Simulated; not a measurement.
# KBr (Fm-3m): notebook

One crystal, KBr, is run at these levels: PBE+D3(BJ)-ATM, PBEsol, revPBE+D3(BJ), PBE; tasks: single point, projected density of states, Born charges and dielectric tensor, Berry-phase polarisation.

All numbers are computed with an electronic-structure code; they aren't measurements. Logs are shortened: lines on timing, memory, paths and dates and some standing lists are left out, and cuts for length are marked.

## 1. The structure

Symmetry: Fm-3m, No. 225, cubic system. Conventional cell: a = 6.600 Å, b = 6.600 Å, c = 6.600 Å, α = 90.00°, β = 90.00°, γ = 90.00°. Br (site symmetry m-3m) is surrounded by 6 K at 3.30 Å. K (site symmetry m-3m) has 6 Br at 3.30 Å as nearest neighbours.

## 2. Single point, PBE+D3(BJ)-ATM, non-collinear spin, ferromagnetic start, spin-orbit coupling, 34.50 Å³/atom (volume scaled by 0.96)

input.yaml

```yaml
crystal:
  lattice:
    - [4.60383074, 0.0, 0.0]
    - [2.30191537, 3.9870343756, 0.0]
    - [2.30191537, 1.3290114585, 3.7590120584]
  atoms:
    - { symbol: Br, position: [0.5, 0.5, 0.5], spin: 0.501, spin_axis: [0.289, 0.289, 0.289] }
    - { symbol: K, position: [0.0, 0.0, 0.0] }
hamiltonian:
  xc: pbe
  pseudopotentials: { kind: paw_fr }
  dispersion: d3bjatm
magnetization:
  noncollinear: true
  spin_orbit: true
kpoints:
  mp_grid: { grid: [7, 7, 7] }
scf:
  occupations: { method: fixed }
output:
  forces: true
  stress: true
  eigenvalues: true
```

Potentials or basis: built-in PAW.

Command:

```sh
dft run input.yaml --threads 2 --pin off --max-ram 5120MiB --backend cpu --events-out ev --progress --plain --runs-dir out
```

The program printed:

```text
Warning: output.stress: scf.convergence.dr2_threshold = 1e-7 eV (the SCF's general default) is looser than the 2e-10 eV advised for a printed stress (1e-10 eV for each atom of the cell: 2). What an SCF threshold leaves in a stress goes as its square root, and in the free energy as the threshold itself, and one threshold admits the most on a small cell: of the crystals measured, under no hybrid functional and no lock of the moments, on runs that ended without the residual-converged pass, on stresses that held no estimate of that error, the worst erred by over 100 MPa in a component at 1e-7 eV an atom and by under 5 at 1e-10. Set scf.convergence.dr2_threshold to 2e-10 eV or tighter. The threshold is an SCF's pass mark: one that does not reach it within its budget of iterations ends unconverged, or closes short of it on a stop that the run arms, and scf.convergence.dr2_threshold's page says what that costs each kind of run
Warning: RAYON_NUM_THREADS=2 ignored (pool sized by the plan → 2); use --threads N
Engine: dft, aarch64-unknown-linux-gnu
Pseudopotentials: kind: paw_fr
Pseudopotential: Br, paw_fr, valence charge 7, recommended cutoff 420 eV (normal), Br.paw#standard-fr
Pseudopotential: K, paw_fr, valence charge 9, recommended cutoff 420 eV (normal), K.paw#standard-fr
Functional definition: PBE
  parameter kappa = 0.804
  parameter beta = 0.06672455060314922
  exchange = pbe_x(kappa = kappa, mu = beta*pi^2/3)
  correlation = pbe_c(beta = beta)
Crystal: 2 atoms, lattice volume = 68.999 Å³
Basis set: ecut = 420 eV, 1363 PW (Γ), exchange–correlation on 64×64×64 points (8 copies of the dense FFT grid, shifted against one another)
Bands: 24, of which v1, the nominal top of the filled ones, is band 16 counted from 1 (15 counted from 0)
Symmetry: 2 space group operations
Magnetic group: BNS 2.4 (UNI 4), of the structure as read, at distance tolerance 4.1e-5 Å
k-points: 172 of 343
Projection manifold: j_resolved (fully-relativistic pseudo-atomic orbitals)
Non-local potential: Br, projectors of the file, l = 0: 2, l = 1: 4, l = 2: 4
Non-local potential: K, projectors of the file, l = 0: 3, l = 1: 4, l = 2: 4
PAW form: soft (Blöchl's): semilocal exchange-correlation on the pseudo side does not see the compensation charge
PAW one-centre angular grid: Br, 110 points (default); XC on 64 Gauss nodes
PAW one-centre angular grid: K, 110 points (default); XC on 64 Gauss nodes
Initial density: superposition of atomic densities (chi_scale 0.1, normalization cell, long waves kept (reshape's long-wave potential 0.00 eV rms))
Starting moments: Σ|m| = 0.501 μB on 1 of 2 sites
Initial wavefunctions: pseudopotential atomic-orbital guess
Functional: x = pbe(κ = 0.804, μ = 0.2195149727645171), c = pbe(β = 0.06672455060314922)
SCF iter   1: F=—  HF=-4325.864661 eV  |F-HF|=—  |Δ(HF+E_count)|=         —  Δρ=3.58e-2  dr2=1.45e0  dr2_m=4.06e-2  ethr=3.10e-3  |M|=7.32e-5 ∫|m|=6.20e-2 μB  |m|>n=0.0e0 m-floor=0.0e0 τ_xc=1.4e-16 mc-row=0.0e0  β_m=0.30  ⟨swp⟩=5.6  Hψ=17736  notcnv=0  defer=683
preconditioner: auto → none  [insulator: Δε(μ)=3.172 eV  Ē_g=15.006 eV  n_scr=14 (ndim 8)  ℏωp=16.7 eV  f_vac=0.000  ε∞_Penn≈2.2]
SCF iter   2: F=—  HF=-4325.349713 eV  |F-HF|=—  |Δ(HF+E_count)|=   5.15e-1  Δρ=1.49e-2  dr2=2.73e-1  dr2_m=2.14e-2  ethr=3.10e-3  |M|=1.70e-5 ∫|m|=4.25e-2 μB  |m|>n=0.0e0 m-floor=0.0e0 τ_xc=1.1e-6 mc-row=0.0e0  β_m=0.30  ⟨swp⟩=3.3  Hψ=9264  notcnv=0  defer=686
SCF iter   3: F=—  HF=-4325.254301 eV  |F-HF|=—  |Δ(HF+E_count)|=   9.54e-2  Δρ=5.14e-3  dr2=2.40e-2  dr2_m=1.12e-2  ethr=1.70e-3  |M|=6.57e-5 ∫|m|=3.01e-2 μB  |m|>n=0.0e0 m-floor=0.0e0 τ_xc=8.8e-7 mc-row=0.0e0  β_m=0.30  ⟨swp⟩=3.1  Hψ=7619  notcnv=0  defer=686
SCF iter   4: F=—  HF=-4325.263648 eV  |F-HF|=—  |Δ(HF+E_count)|=   9.35e-3  Δρ=3.50e-3  dr2=2.30e-3  dr2_m=5.81e-3  ethr=1.50e-4  |M|=1.23e-5 ∫|m|=2.24e-2 μB  |m|>n=0.0e0 m-floor=0.0e0 τ_xc=6.4e-7 mc-row=0.0e0  β_m=0.30  ⟨swp⟩=3.3  Hψ=7002  notcnv=0  defer=688
SCF iter   5: F=—  HF=-4325.267915 eV  |F-HF|=—  |Δ(HF+E_count)|=   4.27e-3  Δρ=2.53e-3  dr2=1.84e-4  dr2_m=3.03e-3  ethr=1.44e-5  |M|=6.58e-6 ∫|m|=1.68e-2 μB  |m|>n=0.0e0 m-floor=0.0e0 τ_xc=4.6e-7 mc-row=0.0e0  β_m=0.30  ⟨swp⟩=4.2  Hψ=7388  notcnv=0  defer=689
SCF iter   6: F=—  HF=-4325.269395 eV  |F-HF|=—  |Δ(HF+E_count)|=   1.48e-3  Δρ=1.83e-3  dr2=1.57e-5  dr2_m=1.58e-3  ethr=1.15e-6  |M|=2.98e-6 ∫|m|=1.26e-2 μB  |m|>n=0.0e0 m-floor=0.0e0 τ_xc=3.1e-7 mc-row=0.0e0  β_m=0.30  ⟨swp⟩=2.0  Hψ=5807  notcnv=0  defer=689
SCF iter   7: F=—  HF=-4325.270211 eV  |F-HF|=—  |Δ(HF+E_count)|=   8.16e-4  Δρ=1.32e-3  dr2=1.00e-6  dr2_m=8.29e-4  ethr=9.79e-8  |M|=2.35e-6 ∫|m|=9.46e-3 μB  |m|>n=0.0e0 m-floor=0.0e0 τ_xc=2.0e-7 mc-row=0.0e0  β_m=0.30  ⟨swp⟩=2.0  Hψ=7201  notcnv=0  defer=688
Mixer restart at iter 7: flushing history
spin-set hold released at iteration 7 (site moments contracting): the magnetisation degrees of freedom join the quasi-Newton model from the next iteration; the mixer history was flushed
SCF iter   8: F=—  HF=-4325.270589 eV  |F-HF|=—  |Δ(HF+E_count)|=   3.78e-4  Δρ=9.58e-4  dr2=2.88e-7  dr2_m=4.36e-4  ethr=6.27e-9  |M|=1.42e-6 ∫|m|=7.14e-3 μB  |m|>n=0.0e0 m-floor=0.0e0 τ_xc=1.2e-7 mc-row=0.0e0  β_m=0.65  ⟨swp⟩=3.0  Hψ=6850  notcnv=0  defer=688
SCF iter   9: F=—  HF=-4325.271003 eV  |F-HF|=—  |Δ(HF+E_count)|=   4.15e-4  Δρ=2.61e-5  dr2=8.67e-8  dr2_m=3.23e-7  ethr=1.80e-9  |M|=5.22e-7 ∫|m|=5.14e-4 μB  |m|>n=0.0e0 m-floor=0.0e0 τ_xc=3.1e-9 mc-row=0.0e0  β_m=0.72  ⟨swp⟩=3.8  Hψ=9162  notcnv=0  defer=688
SCF iter  10: F=—  HF=-4325.271003 eV  |F-HF|=—  |Δ(HF+E_count)|=   8.77e-7  Δρ=9.71e-6  dr2=2.57e-8  dr2_m=4.47e-8  ethr=5.42e-10  |M|=1.93e-7 ∫|m|=1.90e-4 μB  |m|>n=0.0e0 m-floor=0.0e0 τ_xc=2.8e-10 mc-row=0.0e0  β_m=0.78  ⟨swp⟩=14.9  Hψ=30783  notcnv=0
SCF iter  11: F=—  HF=-4325.271003 eV  |F-HF|=—  |Δ(HF+E_count)|=   1.59e-7  Δρ=3.58e-6  dr2=1.53e-8  dr2_m=3.52e-9  ethr=1.61e-10  |M|=4.98e-8 ∫|m|=5.12e-5 μB  |m|>n=0.0e0 m-floor=0.0e0 τ_xc=2.0e-11 mc-row=0.0e0  β_m=0.71  ⟨swp⟩=5.4  Hψ=16387  notcnv=0
SCF iter  12: F=—  HF=-4325.271003 eV  |F-HF|=—  |Δ(HF+E_count)|=   6.48e-9  Δρ=2.99e-7  dr2=3.82e-12  dr2_m=4.24e-11  ethr=9.54e-11  |M|=3.14e-10 ∫|m|=2.24e-6 μB  |m|>n=0.0e0 m-floor=0.0e0 τ_xc=2.5e-12 mc-row=0.0e0  β_m=0.86  ⟨swp⟩=4.1  Hψ=10865  notcnv=0
SCF iter  13: F=-4325.271003 eV  HF=-4325.271003 eV  |F-HF|=4.55e-12  |Δ(HF+E_count)|=  9.73e-11  Δρ=8.66e-8  dr2=4.28e-12  dr2_m=1.71e-13  ethr=1.00e-12  |M|=1.87e-10 ∫|m|=2.77e-7 μB  |m|>n=0.0e0 m-floor=0.0e0 τ_xc=5.7e-16 mc-row=0.0e0  ⟨swp⟩=2.0  Hψ=7568  notcnv=0
WARN: the starting moments were not kept: the SCF closed with an absolute magnetisation of 2.7e-7 μB, where they sum to 0.501 μB in size (1 site). That is at most 0.1 of that sum. Measured as dr2_m measures the in/out step, that magnetisation stands 6.3e-15 eV from none, at or under the dr2_threshold of 1.0e-7 eV: it is no larger than a step whose dr2_m would equal this threshold. The system may hold no moment; this SCF shows only that its start led to no more than that. To try another start: raise the starting moments (crystal.atoms[].spin, magnetization.per_species, magnetization.initial_magnetization, or on a non-collinear deck that types none of these the spinor_matrix: blocks that start its atoms; where the total moment is fixed, keep their sum and leave initial_magnetization as it is; typed ones take the place of any that the run laid by itself, positive ones on a crystal's lanthanoids without a Hubbard term where scf.initial_density.shell_occupations: [] is typed) or, if the notice of its spin-set hold's release reads "site moments contracting" or "site moments show no strong build", lengthen the hold (scf.mixing.spin_hold: { on: { confirm: 4 } }). Each may lead to a state that holds a moment. A second SCF, from the converged charge density, with the starting moments and any scf.initial_density.shell_occupations laid on it anew, would have followed, and was not run: the deck does not ask for one (magnetization.retry_lost_moments is false, the default). To let it run, set magnetization.retry_lost_moments: true and run the deck again, where that key's refused combinations let it; where memory then withholds it, that run's warning says so.
SCF 1 converged in 13 iterations: F = -4325.271003 eV  dr2 = 4.28e-12
SCF converged after 13 iterations
Magnetization: |M| = 0.0000 μB,  M = (-0.0000, -0.0000, -0.0000) μB
Absolute magnetization: 0.0000 μB (∫|m|, with the PAW one-centre terms)
  site 0: m = (-0.0000, -0.0000, -0.0000) μB, |m| = 0.0000 μB  (R = 1.34 Å)
  site 1: m = (+0.0000, +0.0000, +0.0000) μB, |m| = 0.0000 μB  (R = 1.34 Å)
Free energy (F): -4325.271003 eV
Harris-Foulkes:  -4325.271003 eV  (|F-HF|=4.55e-12)
Internal energy: -4325.271003 eV  (E = F + TS)
E sigma→0 (E₀):  -4325.271003 eV
Fermi energy:    1.515122 eV
--- Per-component energies (eV) ---
  E_band       = -128.655388
  E_kinetic    = 389.028678
  E_local      = -822.290411  (includes V_loc(G=0)·N_el)
  E_nonlocal   = 83.002984
  E_hartree    = 265.996545
  E_xc         = -400.821578
  E_vxc        = -269.939809  (∫ρ·V_xc dr)
  E_paw        = -3028.829641  (= ΣΔE_a)
  E_vpaw       = -40.449973  (= ΣTr[D̂ρ^β])
  E_aug_tail   = -0.000003  (compensation charges beyond the density's cutoff)
  E_ewald      = -810.945919
  E_disp       = -0.411659  (pairwise vdW)
  E_smearing   = -0.000000  (= −TS)
  E_closure    = -0.000000  (closes the sum)
  Σ components = -4325.271003   (vs F -4325.271003, Δ=0.00e0)
--- Forces (eV/Å), atoms counted from 1 ---
  atom   1  Br     0.00000000     0.00000000     0.00000000
  atom   2  K      0.00000000     0.00000000     0.00000000
  max |Σ_I F_I| component: 0.00e0 eV/Å
--- Stress (GPa, compression-positive) ---
        0.529582       0.000000      -0.000000
        0.000000       0.529582      -0.000000
       -0.000000      -0.000000       0.529582
  P = ⅓ Tr σ = 0.5296 GPa (5.296 kbar)
--- Band table (eV; the first three rows and the last of 172) ---
  k-point 0: bands = ["-26.3374", "-26.3374", "-10.9856", "-10.9856", "-9.9972", "-9.9972", "-9.7312", "-9.7312", "-9.7312", "-9.7312", "1.0165", "1.0165", "1.5151", "1.5151", "1.5151", "1.5151", "5.9014", "5.9014", "8.9611", "8.9611", "8.9611", "8.9611", "8.9669", "8.9669"]
  k-point 1: bands = ["-26.3361", "-26.3361", "-11.0279", "-11.0279", "-9.9787", "-9.9787", "-9.7324", "-9.7324", "-9.6934", "-9.6934", "0.8540", "0.8540", "1.3026", "1.3026", "1.4374", "1.4374", "6.4219", "6.4219", "8.8483", "8.8483", "9.2114", "9.2114", "9.2135", "9.2135"]
  k-point 2: bands = ["-26.3331", "-26.3331", "-11.1114", "-11.1114", "-9.9555", "-9.9555", "-9.7350", "-9.7350", "-9.6013", "-9.6013", "0.4222", "0.4222", "1.0343", "1.0343", "1.2729", "1.2729", "7.4200", "7.4200", "8.9757", "8.9757", "9.8955", "9.8955", "9.8968", "9.8968"]
  k-point 171: bands = ["-26.3299", "-26.3299", "-11.1363", "-11.1363", "-9.9601", "-9.9601", "-9.7492", "-9.7492", "-9.5566", "-9.5566", "0.1428", "0.1428", "0.8466", "0.8466", "1.0985", "1.0985", "8.2405", "8.2405", "9.5048", "9.5048", "10.7396", "10.7396", "11.0039", "11.0039"]
```

It took 51 s on 2 threads of Arm Neoverse V1, shared host; peak memory 0.8 GiB.

Results:

* Free energy: -4325.2710 eV
* Pressure: 0.5 GPa
* Band gap on the k mesh: 4.39 eV, direct
* Net moment: 0.00 μB per cell
* Absolute moment: 0.00 μB per cell

Caveat: odd divisions of the mesh miss points on the zone boundary, where band edges often lie, so the gap on the mesh can be too wide; the starting moments weren't kept; the thresholds are loose for stress.

(Part 1 of 3 ends here.)
